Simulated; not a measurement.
SnS$_{2}$: relaxed-ion elastic tensor

The calculation used DFT PBE, scalar-relativistic, plane waves, PAW. Plane waves to 420 eV; Γ-centred k mesh 6×6×6; fixed occupations. No spin polarisation.

The cell, relaxed at this level:
```
CELL_PARAMETERS angstrom
0.00000 5.27521 5.27521
5.27521 0.00000 5.27521
5.27521 5.27521 0.00000
ATOMIC_POSITIONS crystal
Sn 0.12500 0.62500 0.62500
Sn 0.62500 0.12500 0.62500
Sn 0.62500 0.62500 0.12500
Sn 0.62500 0.62500 0.62500
S 0.86501 0.37833 0.37833
S 0.37833 0.86501 0.37833
S 0.37833 0.37833 0.86501
S 0.37833 0.37833 0.37833
S 0.38499 0.87167 0.87167
S 0.87167 0.38499 0.87167
S 0.87167 0.87167 0.38499
S 0.87167 0.87167 0.87167
```

It was relaxed at this level from a Materials Project cell. Spin–orbit coupling is left out, which matters for heavy elements.

Task: Give the relaxed-ion elastic constants (GPa, Voigt order xx yy zz yz xz xy, on the Cartesian axes of the cell above).

Result:
```
60.2 26.6 26.6  0.0  0.0  0.0
26.6 60.2 26.6  0.0  0.0  0.0
26.6 26.6 60.2  0.0  0.0  0.0
 0.0  0.0  0.0 32.2  0.0  0.0
 0.0  0.0  0.0  0.0 32.2  0.0
 0.0  0.0  0.0  0.0  0.0 32.2
```

Task: Is the crystal stable against homogeneous strain?

Result: Yes: the least eigenvalue of the tensor is 32.2 GPa.

Task: And the moduli of a polycrystal (Hill averages)?

Result: B = 38 GPa, G = 25 GPa, E = 61 GPa, ν = 0.23.

The PBE elastic-constant run behind this (12 atoms in its input) took 12 min (wall time) on one thread of Intel Xeon at 2.7 GHz, with a peak memory of 1 GiB. Launch command: `dft run input.yaml --threads 1 --pin off --max-ram 2560MiB --backend cpu --events-out ev --progress --plain --runs-dir out`. The host was shared with other jobs. The program was a development build.
